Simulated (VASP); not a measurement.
Wanted: the native input for a VASP 6.6.1 run.

```
Task                   : single point
Functional             : r2SCAN
Potentials or basis    : VASP PAW PBE potentials, release 64 (Zr_sv, B)
Cutoff                 : 520 eV
k mesh                 : 10 × 10 × 10
Occupations            : gaussian, width 0.025 eV
Spin                   : collinear spin, typed start
Starting moments       : [0.5, 0.0] μB
Dipole correction      : no
Further INCAR settings : ALGO = Normal; EDIFF = 1e-06; NBANDS = 18
```

The system is ZrB.

```
Zr B
1.0
     0.00000    2.29358    2.29358
     2.29358    0.00000    2.29358
     2.29358    2.29358    0.00000
Zr B
1 1
Direct
  0.00000 0.00000 0.00000
  0.50000 0.50000 0.50000
```

The input as run:

POSCAR

```
ZrB
1.0
    0.0000000000      2.2935772291      2.2935772291
    2.2935772291      0.0000000000      2.2935772291
    2.2935772291      2.2935772291      0.0000000000
Zr B
1 1
Direct
    0.0000000000      0.0000000000      0.0000000000
    0.5000000000      0.5000000000      0.5000000000
```

INCAR.step1

```
ALGO = Normal
EDIFF = 1E-4
ENCUT = 520
GGA = PE
ISMEAR = 0
ISPIN = 2
LASPH = T
LCHARG = F
LMAXMIX = 4
LREAL = F
LWAVE = T
MAGMOM = 0.5 0
NBANDS = 18
NELM = 150
PREC = Accurate
SIGMA = 0.025
```

INCAR.step2

```
ALGO = Normal
EDIFF = 1E-6
ENCUT = 520
ISIF = 2
ISMEAR = 0
ISPIN = 2
ISTART = 1
LASPH = T
LCHARG = T
LELF = T
LMAXMIX = 4
LMIXTAU = T
LORBIT = 11
LREAL = F
LVHAR = T
LWAVE = F
MAGMOM = 0.5 0
METAGGA = R2SCAN
NBANDS = 18
NELM = 150
PREC = Accurate
SIGMA = 0.025
```

KPOINTS

```
k-points
0
Gamma
  10 10 10
```

Potentials or basis: VASP PAW PBE potentials, release 64 (Zr_sv, B).

The run is started by

```bash
$ cat potpaw_PBE.64/Zr_sv/POTCAR potpaw_PBE.64/B/POTCAR > POTCAR
$ cp INCAR.step1 INCAR
$ mpirun -np 1 vasp_std > vasp.out
$ cp INCAR.step2 INCAR
$ mpirun -np 1 vasp_std > vasp.out
```

It gave:

The pressure is 49.2 GPa, the band gap on the k mesh is none (metal or under the smearing width) and the net moment is 0.00 μB per cell. The valence electrons inside the program's atomic spheres are Zr 10.16; B 1.98.

Caveat: the pressure on the cell as given is tens of GPa; the PAW data sets were made with another functional, which shifts forces and pressure a little.

Wall time 43 s on 1 thread of Intel(R) Xeon(R) 6975P-C (Granite Rapids), with other jobs on the host, peak memory 0.18 GiB.
